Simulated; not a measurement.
Two states of FeAgO$_{2}$

```xyz
8
Lattice="3.0064 0.0000 0.0000 -1.5032 2.6036 0.0000 0.0000 0.0000 12.2620" Properties=species:S:1:pos:R:3 pbc="T T T"
Fe    0.0000    0.0000    0.0000
Fe    0.0000    0.0000    6.1310
O    -0.0002    1.7358    1.0214
O     1.5030    0.8678    7.1524
O    -0.0002    1.7358    5.1096
O     1.5032    0.8680   11.2406
Ag   -0.0002    1.7358    3.0655
Ag    1.5030    0.8678    9.1965
```

Single point with PBE, with U_eff = 1.93 eV on Fe d (all-electron-ortho-atomic projectors). Cutoff 420 eV, PAW datasets, 9×9×2 Γ-centred k mesh, fermi-dirac filling (width 0.1 eV).

State A: Fe1 down, Fe2 up, O3 down, O4 up, O5 up, O6 down (collinear spin). State B: Fe1 up, Fe2 up, O3 up, O4 up, O5 up, O6 up (collinear spin).

Which state is lower, and how do they differ?

State A is lower by 4.5 meV an atom at zero smearing; in free energy at this smearing B lies +4.0 meV an atom from A.

| state | free energy (meV/atom) | largest moment in a small sphere (μB) | net moment (μB/cell) | gap on mesh (eV) | pressure (GPa) | largest force (eV/Å) |
| --- | --- | --- | --- | --- | --- | --- |
| A | 0.0 | 3.84 | 0.00 | 0.64 | 11.3 | 0.21 |
| B | 4.0 | 3.85 | 9.94 | 0.42 | 11.5 | 0.20 |

Origin: a database entry at a rescaled volume. Caveats: atoms or cell far from equilibrium; gaps of Fe, Co and Ni magnets come out low on these datasets; an odd or shifted mesh can miss the band edges, so this level's true gap may be smaller.

Cost: of two timed runs behind this (inputs of 8 atoms), the shorter needed 2.8 min of wall time and the longer 3.5 min, on one thread (processor not recorded). The program was a development build.
